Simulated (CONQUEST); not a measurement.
Crystal: Pd.

```xyz
2
Lattice="2.7528 0.0000 0.0000 0.0000 2.7528 0.0000 0.0000 0.0000 3.8930" Properties=species:S:1:pos:R:3 pbc="T T T"
Pd    0.0000    0.0000    0.0000
Pd    1.3764    1.3764    1.9465
```

Program: CONQUEST 1.3. Alike in all runs: task single point; cell as given; smearing fermi-dirac 0.05 eV.

Order these runs on this cell by their pressure, lowest first.
A. level PBE; potentials or basis PseudoDojo NC PBE, DZP, grid cutoff 120 Ha; spin off; k mesh 8 × 8 × 6
B. level PBE; potentials or basis PseudoDojo NC PBE, SZP, grid cutoff 120 Ha; spin off; k mesh 12 × 12 × 9
C. level PW91; potentials or basis PseudoDojo NC PBEsol, DZ, grid cutoff 100 Ha; spin collinear, ferrimagnetic start; k mesh 7 × 7 × 5
D. level PBE; potentials or basis PseudoDojo NC PBE, SZ, grid cutoff 120 Ha; spin off; k mesh 8 × 8 × 6

C (6.7 GPa), A (9.5 GPa), B (14.1 GPa), D (26.5 GPa).

Caveats: the basis of atomic orbitals isn't converged, which shifts pressures, moduli and gaps; the atomic basis is small (some runs); the run breaks the cell's symmetry a little (some runs); the potentials were made for another functional, which shifts forces and pressure (some runs); the box holds several primitive cells, so bands are folded and the points are those of the box's own zone (some runs); so large a pressure means that the cell lies far from this level's equilibrium, or that cutoff or potentials fall short (some runs).

Wall-clock times: PBE single point (3 runs), 14 to 54 s each on one thread of Intel Xeon 6975P-C (Granite Rapids); PW91 single point, 98 s on one thread of Intel Xeon Platinum 8488C (Sapphire Rapids). Launch command: `Conquest`. This isn't a like-for-like benchmark. The hosts were shared, so the times are rough.
